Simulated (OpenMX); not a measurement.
Runs of OpenMX 3.8.5 on Li. It takes space group Im-3m (No. 229, cubic). Conventional cell: a = 3.509 Å, b = 3.509 Å, c = 3.509 Å, α = 90.00°, β = 90.00°, γ = 90.00°. Li (site symmetry m-3m) has 8 Li at 3.04 Å as nearest neighbours. 

```csv
task,level,potentials or basis,k mesh,"grid points, held for all volumes",max SCF cycles,gap on the mesh (eV),pressure (GPa)
single point,PBE+D4,"OpenMX 2013 PBE set, Li8.0-s3p2, grid cutoff 300 Ry",9 × 9 × 9,-,100,none,(b)
single point,PBE+D3,"OpenMX 2013 PBE set, Li8.0-s3p2, grid cutoff 300 Ry",9 × 9 × 9,-,100,none,(a)
single point,PBE+D3(BJ),"OpenMX 2013 PBE set, Li8.0-s3p2, grid cutoff 300 Ry",9 × 9 × 9,-,100,none,-2.1
single point,PBE,"OpenMX 2013 PBE set, Li8.0-s3p2, grid cutoff 300 Ry",9 × 9 × 9,-,100,none,-1.0
band structure,LDA,"OpenMX 2013 LDA set, Li8.0-s3p2, grid cutoff 300 Ry",11 × 11 × 11,-,100,-,-1.7
```

Alike in all rows: no spin polarisation; cell as given; smearing fermi-dirac 0.05 eV.

Fill in the values left out.

(a) -1.5; (b) -1.1.

Caveats: the basis of atomic orbitals isn't converged, which shifts pressures, moduli and gaps; pairwise dispersion overbinds metals, which lowers pressure and volume (some runs).

A gap of «none» marks a metal or a gap under the smearing width.

Wall time of the runs: LDA band structure, 13 s; PBE single point, 19 s; PBE+D3 single point, 19 s; PBE+D3(BJ) single point, 19 s; PBE+D4 single point, 20 s. They ran on one thread of Arm Neoverse V2 or Intel Xeon 6975P-C (Granite Rapids). Each time covers all that its run computed. The hosts were shared with other jobs, which can slow a run.
